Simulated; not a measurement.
**SO₂: relaxation**

Run with:

```bash
dft run input.yaml --threads 2 --pin off --max-ram 2560MiB --backend cpu --events-out ev --progress --plain --runs-dir out
```

input.yaml:

```yaml
crystal:
  lattice:
    - [-6.055771, 0.0, 0.0]
    - [0.0, -2.963038, 3.062803]
    - [0.0, 2.963038, 3.062803]
  atoms:
    - { symbol: S, position: [0.0, 0.0, 0.0] }
    - { symbol: S, position: [0.5, 0.5, 0.5] }
    - { symbol: O, position: [0.86, 0.968, 0.268] }
    - { symbol: O, position: [0.14, 0.268, 0.968] }
    - { symbol: O, position: [0.64, 0.468, 0.768] }
    - { symbol: O, position: [0.36, 0.768, 0.468] }
  symmetry: { tolerance: 0.0003 }
kpoints:
  mp_grid: { grid: [4, 6, 6], shift: [0, 0, 0] }
magnetization:
  spin_polarized: false
scf:
  occupations: { method: gaussian, width: 0.0207 }
  lower_state_search: "off"
hamiltonian:
  pseudopotentials: { kind: paw }
  xc: pbesol
basis:
  ecutwfc: 420
  fft_grid_basis: typed
relax:
  max_steps: 60
  cell: { p_target: 0.0 }
output:
  forces: true
  stress: true
  eigenvalues: true
  bader: true
  populations: true
  elf: true
  write_potential: true
  volumetric_format: npy
  dos:
    e_range: [-12, 8]
    de: 0.05
    projected: { site_lists: { O: [O], S: [S] } }
checkpoint:
  read: saved_state
```

Origin of the cell: a database entry, scaled a little.

The saved state is a converged single point of the same cell.

Steps («new basis» is an SCF on plane waves selected anew at the same cell):

| step | ΔF (meV/atom) | max force component (eV/Å) | P (GPa) | volume (Å³) | SCF iterations | step was |
| --- | --- | --- | --- | --- | --- | --- |
| 1 | 0.0 | 2.003 | 4.79 | 109.91 | 5 | accepted |
| 2 | -9.1 | 1.206 | 2.42 | 112.49 | 6 | accepted |
| 3 | -14.4 | 0.147 | -0.20 | 112.11 | 6 | accepted |
| 4 | -15.1 | 0.150 | -0.07 | 111.42 | 6 | accepted |
| 5 | -15.3 | 0.050 | 0.10 | 111.62 | 5 | accepted |
| 6 | -15.6 | 0.001 | 0.00 | 111.31 | 5 | accepted |
| 7 | -16.3 | 0.001 | 0.08 | 111.31 | 6 | new basis |
| 8 | -16.0 | 0.008 | 0.00 | 112.12 | 5 | accepted |
| 9 | -15.8 | 0.001 | -0.01 | 112.57 | 5 | accepted |
| 10 | -16.5 | 0.001 | 0.03 | 112.57 | 6 | new basis |
| 11 | -16.3 | 0.001 | 0.00 | 113.01 | 5 | accepted |
| 12 | -16.6 | 0.001 | 0.01 | 113.01 | 6 | new basis |

Step 1, with forces in eV/Å:

```xyz
6
Lattice="-6.056 0.000 0.000 0.000 -2.963 3.063 0.000 2.963 3.063" Properties=species:S:1:pos:R:3:forces:R:3 pbc="T T T" step=1
S     0.000    0.000    0.000    0.000    0.000   -2.003
S    -3.028    0.000    3.063    0.000    0.000   -2.003
O    -5.208   -2.074    3.786    0.894    0.944    1.002
O    -0.848    2.074    3.786   -0.894   -0.944    1.002
O    -3.876    0.889    3.786   -0.894    0.944    1.002
O    -2.180   -0.889    3.786    0.894   -0.944    1.002
```

Step 2, with forces in eV/Å:

```xyz
6
Lattice="-6.095 0.000 0.000 0.000 -2.978 3.099 0.000 2.978 3.099" Properties=species:S:1:pos:R:3:forces:R:3 pbc="T T T" step=2
S     0.000    0.000   -0.001    0.000    0.000   -1.206
S    -3.048    0.000    3.098    0.000    0.000   -1.206
O    -5.251   -2.076    3.830    0.465    0.497    0.603
O    -0.844    2.076    3.830   -0.465   -0.497    0.603
O    -3.892    0.902    3.830   -0.465    0.497    0.603
O    -2.203   -0.902    3.830    0.465   -0.497    0.603
```

Step 3, with forces in eV/Å:

```xyz
6
Lattice="-6.072 0.000 0.000 0.000 -2.971 3.108 0.000 2.971 3.108" Properties=species:S:1:pos:R:3:forces:R:3 pbc="T T T" step=3
S     0.000    0.000   -0.010    0.000    0.000   -0.147
S    -3.036    0.000    3.098    0.000    0.000   -0.147
O    -5.255   -2.031    3.846   -0.065   -0.095    0.073
O    -0.817    2.031    3.846    0.065    0.095    0.073
O    -3.853    0.939    3.846    0.065   -0.095    0.073
O    -2.219   -0.939    3.846   -0.065    0.095    0.073
```

Step 4, with forces in eV/Å:

```xyz
6
Lattice="-6.070 0.000 0.000 0.000 -2.961 3.100 0.000 2.961 3.100" Properties=species:S:1:pos:R:3:forces:R:3 pbc="T T T" step=4
S     0.000    0.000   -0.012    0.000    0.000   -0.150
S    -3.035    0.000    3.087    0.000    0.000   -0.150
O    -5.216   -2.057    3.838   -0.061   -0.060    0.075
O    -0.854    2.057    3.838    0.061    0.060    0.075
O    -3.889    0.904    3.838    0.061   -0.060    0.075
O    -2.181   -0.904    3.838   -0.061    0.060    0.075
```

Step 5, with forces in eV/Å:

```xyz
6
Lattice="-6.084 0.000 0.000 0.000 -2.964 3.095 0.000 2.964 3.095" Properties=species:S:1:pos:R:3:forces:R:3 pbc="T T T" step=5
S     0.000    0.000   -0.022    0.000    0.000    0.024
S    -3.042    0.000    3.073    0.000    0.000    0.024
O    -5.243   -2.060    3.837    0.048    0.050   -0.012
O    -0.841    2.060    3.837   -0.048   -0.050   -0.012
O    -3.883    0.903    3.837   -0.048    0.050   -0.012
O    -2.201   -0.903    3.837    0.048   -0.050   -0.012
```

Step 12, with forces in eV/Å:

```xyz
6
Lattice="-6.078 0.000 0.000 0.000 -2.949 3.153 0.000 2.949 3.153" Properties=species:S:1:pos:R:3:forces:R:3 pbc="T T T" step=12
S     0.000    0.000   -0.010    0.000    0.000    0.001
S    -3.039    0.000    3.142    0.000    0.000    0.001
O    -5.232   -2.046    3.902   -0.001    0.000   -0.001
O    -0.846    2.046    3.902    0.001    0.000   -0.001
O    -3.885    0.903    3.902    0.001    0.000   -0.001
O    -2.193   -0.903    3.902   -0.001    0.000   -0.001
```

* Free energy lowered by: 16.6 meV/atom
* Volume change: 2.82 %
* Final pressure: 0.01 GPa
* Relaxation steps listed: 12
* Formation energy (elements under the same functional, gases as molecules, uncorrected): -1.059 eV/atom
* Gap on the mesh: 2.68 eV

Caveats: the relaxation held the start's symmetry, so the end may be a saddle point.

Time: 100 s on 2 threads of Arm Neoverse V1, with other jobs on the host, peak memory 0.39 GiB, from a saved density.
